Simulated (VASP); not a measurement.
# CuCl (R3m) in VASP: single point with PBEsol

Aim: the single point of CuCl with PBEsol.

Program: VASP 6.6.1. These are calculated values, not measurements. Logs are shortened: lines on timing, memory, paths and dates and some standing lists are left out, and cuts for length are marked.

## 1. Starting point

The structure is trigonal, space group R3m (No. 160). The conventional cell has a = 3.811 Å, b = 3.811 Å, c = 9.163 Å, α = 90.00°, β = 90.00°, γ = 120.00°. Cu (site symmetry 3m) has 4 Cl at 2.31 to 2.34 Å as nearest neighbours. Cl (site symmetry 3m) is surrounded by 4 Cu at 2.31 to 2.34 Å.

The cell is a database's computed one.

## 2. Single point, PBEsol, collinear spin, typed start

File INCAR:

```
SYSTEM = CuCl
PREC = Accurate
ENCUT = 520
EDIFF = 1E-6
ISMEAR = 0
SIGMA = 0.1
LREAL = .False.
LASPH = .True.
NELM = 150
ALGO = Fast
ISIF = 2
LWAVE = .False.
LCHARG = .True.
ISPIN = 2
MAGMOM = 1 0
LORBIT = 11
LMAXMIX = 4
GGA = PS
LELF = .True.
LVHAR = .True.
NBANDS = 20
```

File KPOINTS:

```
Automatic mesh
0
Gamma
  6 6 6
  0 0 0
```

File POSCAR:

```
CuCl
1.0
    1.9052976451      1.1000241083      3.0543332198
   -1.9052976451      1.1000241083      3.0543332198
    0.0000000000     -2.2000482165      3.0543332198
Cu Cl
1 1
Direct
    0.0113060300      0.0113060300      0.0113060300
    0.7556926400      0.7556926400      0.7556926400
```

Potentials or basis: VASP PAW PBE potentials, release 64 (Cu, Cl).

Run with:

```
$ cat potpaw_PBE.64/Cu/POTCAR potpaw_PBE.64/Cl/POTCAR > POTCAR
$ mpirun -np 1 vasp_std > vasp.out
```

OUTCAR:

```text
SYSTEM = CuCl
   PREC = Accurate
   ENCUT = 520
   EDIFF = 1E-6
   ISMEAR = 0
   LREAL = .False.
   LASPH = .True.
   NELM = 150
   ISIF = 2
   ISPIN = 2
   LORBIT = 11
   GGA = PS

 ion  position               nearest neighbor table
   1  0.011  0.011  0.011-   2 2.31   2 2.31   2 2.31   2 2.34
   2  0.756  0.756  0.756-   1 2.31   1 2.31   1 2.31   1 2.34

  LATTYP: Found a trigonal (rhomboedric) cell.
 ALAT       =     3.7641949435
 COS(alpha) =     0.4875972604

  Lattice vectors:

 A1 = (   1.9052976451,   1.1000241083,   3.0543332198)
 A2 = (  -1.9052976451,   1.1000241083,   3.0543332198)
 A3 = (   0.0000000000,  -2.2000482165,   3.0543332198)

Analysis of symmetry for initial positions (statically):
=====================================================================
 Subroutine PRICEL returns:
 Original cell was already a primitive cell.

 Routine SETGRP: Setting up the symmetry group for a
 trigonal (rhombohedral) supercell.

 Subroutine GETGRP returns: Found  6 space group operations
 (whereof  6 operations were pure point group operations)
 out of a pool of 12 trial point group operations.

The static configuration has the point symmetry C_3v.

Analysis of symmetry for dynamics (positions and initial velocities):
=====================================================================
 Subroutine PRICEL returns:
 Original cell was already a primitive cell.

 Routine SETGRP: Setting up the symmetry group for a
 trigonal (rhombohedral) supercell.

 Subroutine GETGRP returns: Found  6 space group operations
 (whereof  6 operations were pure point group operations)
 out of a pool of 12 trial point group operations.

The dynamic configuration has the point symmetry C_3v.

Analysis of structural, dynamic, and magnetic symmetry:
=====================================================================
 Subroutine PRICEL returns:
 Original cell was already a primitive cell.

 Routine SETGRP: Setting up the symmetry group for a
 trigonal (rhombohedral) supercell.

 Subroutine GETGRP returns: Found  6 space group operations
 (whereof  6 operations were pure point group operations)
 out of a pool of 12 trial point group operations.

The overall configuration has the point symmetry C_3v.

 Subroutine INISYM returns: Found  6 space group operations
 (whereof  6 operations are pure point group operations),
 and found     1 'primitive' translations

----------------------------------------------------------------------------------------

                                     Primitive cell

  volume of cell :      38.4090

  direct lattice vectors                    reciprocal lattice vectors
     1.905297645  1.100024108  3.054333220     0.262426189  0.151511831  0.109134567
    -1.905297645  1.100024108  3.054333220    -0.262426189  0.151511831  0.109134567
     0.000000000 -2.200048216  3.054333220     0.000000000 -0.303023662  0.109134567

  length of vectors
     3.764194944  3.764194944  3.764194943     0.322077154  0.322077154  0.322077154

  position of ions in fractional coordinates (direct lattice)
     0.011306030  0.011306030  0.011306030
     0.755692640  0.755692640  0.755692640

  ion indices of the primitive-cell ions
   primitive index   ion index
                 1           1
                 2           2

----------------------------------------------------------------------------------------

 KPOINTS: Automatic mesh

Automatic generation of k-mesh.
 Grid dimensions read from file:
 generate k-points for:    6    6    6

 Generating k-lattice:

  Cartesian coordinates                     Fractional coordinates (reciprocal lattice)
     0.043737698  0.025251972  0.018189094     0.166666667  0.000000000 -0.000000000
    -0.043737698  0.025251972  0.018189094     0.000000000  0.166666667 -0.000000000
     0.000000000 -0.050503944  0.018189094    -0.000000000 -0.000000000  0.166666667

  Length of vectors
     0.053679526  0.053679526  0.053679526

  Shift w.r.t. Gamma in fractional coordinates (k-lattice)
     0.000000000  0.000000000  0.000000000

 Subroutine IBZKPT returns following result:
 ===========================================

 Found     32 irreducible k-points:

 Following reciprocal coordinates:
            Coordinates               Weight
  0.000000  0.000000  0.000000      1.000000
  0.166667  0.000000 -0.000000      6.000000
  0.333333 -0.000000 -0.000000      6.000000
  0.500000 -0.000000 -0.000000      3.000000
  0.166667  0.166667 -0.000000      6.000000
  0.333333  0.166667 -0.000000     12.000000
[... 16 lines left out ...]
  0.500000  0.500000  0.166667      6.000000
 -0.333333  0.500000  0.166667     12.000000
 [... further k-points ...]
   k-points           NKPTS =     32   k-points in BZ     NKDIM =     32   number of bands    NBANDS=     20
   number of dos      NEDOS =    301   number of ions     NIONS =      2
   total plane-waves  NPLWV =  21952
   dimension x,y,z NGX =    28 NGY =   28 NGZ =   28
   dimension x,y,z NGXF=    56 NGYF=   56 NGZF=   56
   ions per type =               1   1
   NGX,Y,Z   is equivalent  to a cutoff of  12.37, 12.37, 12.37 a.u.
   NGXF,Y,Z  is equivalent  to a cutoff of  24.73, 24.73, 24.73 a.u.
 SYSTEM =  CuCl
   PREC   = accura    normal or accurate (medium, high low for compatibility)
   ISTART =      0    job   : 0-new  1-cont  2-samecut
   ICHARG =      2    charge: 1-file 2-atom 10-const
   ISPIN  =      2    spin polarized calculation?
   LNONCOLLINEAR =      F non collinear calculations
   LSORBIT =      F    spin-orbit coupling
   LASPH  =      T    aspherical Exc in radial PAW
   ENCUT  =  520.0 eV  38.22 Ry    6.18 a.u.   7.00  7.00  7.00*2*pi/ulx,y,z
   NELM   =    150;   NELMIN=  2; NELMDL= -5     # of ELM steps
   EDIFF  = 0.1E-05   stopping-criterion for ELM
   LREAL  =      F    real-space projection
   EDIFFG = 0.1E-04   stopping-criterion for IOM
   NSW    =      0    number of steps for IOM
   IBRION =     -1    ionic relax: 0-MD 1-quasi-New 2-CG
   NFREE  =      0    steps in history (QN), initial steepest desc. (CG)
   ISIF   =      2    stress and relaxation
   ISYM   =      2    0-nonsym 1-usesym 2-fastsym
   POTIM  = 0.5000    time-step for ionic-motion
   TEBEG  =    0.0;   TEEND  =   0.0 temperature during run
   PSTRESS=    0.0 pullay stress
   NELECT =      18.0000    total number of electrons
   NUPDOWN=      -1.0000    fix difference up-down
   EMIN   =  10.00;   EMAX   =-10.00  energy-range for DOS
   EFERMI =   0.00;   METHOD = LEGACY
   ISMEAR =     0;   SIGMA  =   0.10  broadening in eV -4-tet -1-fermi 0-gaus
   EFERMI_NEDOS =   21; number of points for ismear=-14 and -15
   IALGO  =     68    algorithm
   IMIX   =      4    mixing-type and parameters
     AMIX     =   0.40;   BMIX     =  1.00
     AMIX_MAG =   1.60;   BMIX_MAG =  1.00
  volume/ion in A,a.u.               =      19.20       129.60
  Fermi-wavevector in a.u.,A,eV,Ry     =   1.271612  2.402999 22.000596  1.616998
  Thomas-Fermi vector in A             =   2.404536
   LORBIT       =     11    0 simple, 1 ext, 2 COOP (PROOUT), +10 PAW based schemes
   GGA     = PS    functional components
   LHFCALC =     F    Hartree Fock is set to
   AEXX    =    0.0000 exact exchange contribution
   IVDW    =     0    specifies the selected vdW correction
   LEPSILON=     F    determine dielectric tensor
   LRPA    =     F    only Hartree local field effects (RPA)
 spin polarized calculation
 RMM-DIIS sequential band-by-band and
 Gauss-broadening in eV      SIGMA  =   0.10
  energy-cutoff  :      520.00
  volume of cell :       38.41
 maximum number of plane-waves:      1054
   NGX = 13   NGY = 13   NGZ = 13

 number of electron      18.0000001 magnetization       0.0004956

 number of electron      18.0000001 magnetization      -0.0000149

 Free energy of the ion-electron system (eV)
  ---------------------------------------------------
  ext. energy  EPLUGINS =         0.00000000
  ---------------------------------------------------
  free energy    TOTEN  =        -7.05193915 eV

  energy without entropy =       -7.05193585  energy(sigma->0) =       -7.05193750

 E-fermi :   4.3115     XC(G=0):  -9.8154

 val. band max:        4.0719269499   @ k =   0.0000   0.0000   0.0000
 cond. band min:       4.5371209898   @ k =   0.0000   0.0000   0.0000
 fundamental gap:      0.4651940399
 Fermi energy:         4.3115047161

 spin component 1

 k-point     1 :       0.0000    0.0000    0.0000
  band No.  band energies     occupation
      1     -13.0874      1.00000
      2      -1.0550      1.00000
      3      -1.0550      1.00000
      4      -0.8908      1.00000
      5       2.4402      1.00000
      6       2.4402      1.00000
[... 12 lines left out ...]
     19      18.6302      0.00000
     20      21.2802      0.00000
[... 507 lines left out ...]
 k-point    24 :      -0.3333    0.5000    0.1667
  band No.  band energies     occupation
      1     -12.4294      1.00000
      2      -2.4069      1.00000
      3      -1.5877      1.00000
      4      -1.1818      1.00000
      5       2.2362      1.00000
      6       2.3744      1.00000
[... 12 lines left out ...]
     19      22.9243      0.00000
     20      24.8783      0.00000

 [... further k-points ...]

 spin component 2

 k-point     1 :       0.0000    0.0000    0.0000
  band No.  band energies     occupation
      1     -13.0874      1.00000
      2      -1.0550      1.00000
      3      -1.0550      1.00000
      4      -0.8908      1.00000
      5       2.4402      1.00000
      6       2.4402      1.00000
[... 12 lines left out ...]
     19      18.6301      0.00000
     20      21.2801      0.00000
[... 507 lines left out ...]
 k-point    24 :      -0.3333    0.5000    0.1667
  band No.  band energies     occupation
      1     -12.4294      1.00000
      2      -2.4070      1.00000
      3      -1.5877      1.00000
      4      -1.1818      1.00000
      5       2.2361      1.00000
      6       2.3744      1.00000
[... 12 lines left out ...]
     19      22.9243      0.00000
     20      24.8756      0.00000

 [... further k-points ...]

------------------------ aborting loop because EDIFF is reached ----------------------------------------

  FORCE on cell =-STRESS in cart. coord.  units (eV):
  Direction    XX          YY          ZZ          XY          YZ          ZX
  --------------------------------------------------------------------------------------
  -------------------------------------------------------------------------------------
  Total       -0.5009662     -0.5009662     -0.4084482      0.0000000     -0.0000000     -0.0000000
  in kB      -20.8971138    -20.8971138    -17.0378513      0.0000000     -0.0000000     -0.0000000
  external PRESSURE =     -19.6106930 kB  Pullay stress =       0.0000000 kB

 VOLUME and BASIS-vectors are now :
 -----------------------------------------------------------------------------
  energy-cutoff  :      520.00
  volume of cell :       38.41
      direct lattice vectors                 reciprocal lattice vectors
     1.905297645  1.100024108  3.054333220     0.262426189  0.151511831  0.109134567
    -1.905297645  1.100024108  3.054333220    -0.262426189  0.151511831  0.109134567
     0.000000000 -2.200048216  3.054333220     0.000000000 -0.303023662  0.109134567

 POSITION                                       TOTAL-FORCE (eV/Angst)
 -----------------------------------------------------------------------------------
      0.00000      0.00000      0.10360         0.000000     -0.000000     -0.022464
      0.00000      0.00000      6.92441         0.000000      0.000000      0.022464
 -----------------------------------------------------------------------------------
    total drift:                               -0.000000      0.000000      0.000635

  FREE ENERGIE OF THE ION-ELECTRON SYSTEM (eV)
  ---------------------------------------------------
  free  energy   TOTEN  =        -7.0519391533 eV

  energy  without entropy=       -7.0519358511  energy(sigma->0) =       -7.05193750

 total charge

# of ion       s       p       d       tot
------------------------------------------
    1        0.290   0.277   9.378   9.945
    2        1.575   3.476   0.000   5.051
--------------------------------------------------
tot          1.865   3.753   9.378  14.996

 magnetization (x)

# of ion       s       p       d       tot
------------------------------------------
    1       -0.000  -0.000  -0.000  -0.000
    2        0.000  -0.000   0.000   0.000
--------------------------------------------------
tot          0.000  -0.000  -0.000  -0.000
```

Wall time 36 s (1 thread of Intel Xeon Platinum 8488C (Sapphire Rapids), shared host); peak memory 0.19 GiB.

What came out:

| Quantity | Value |
| --- | --- |
| Free energy | -7.0519 eV |
| Pressure | -2.0 GPa |
| Largest force | 0.022 eV/Å |
| Band gap on the k mesh | 0.47 eV, direct |
| Net moment | 0.00 μB per cell |
| Valence electrons inside the program's atomic spheres | Cu 9.95; Cl 5.05 |

Forces in eV/Å, atoms in the order of the input:
```
Cu   0.000  0.000 -0.022
Cl   0.000  0.000  0.022
```

Stress tensor (GPa, compression positive):
```
-2.09  0.00  0.00
 0.00 -2.09  0.00
 0.00  0.00 -1.70
```

Caveat: the PAW data sets were made with another functional, which shifts forces and pressure a little. As with any semilocal functional, this PBEsol gap is likely too small.
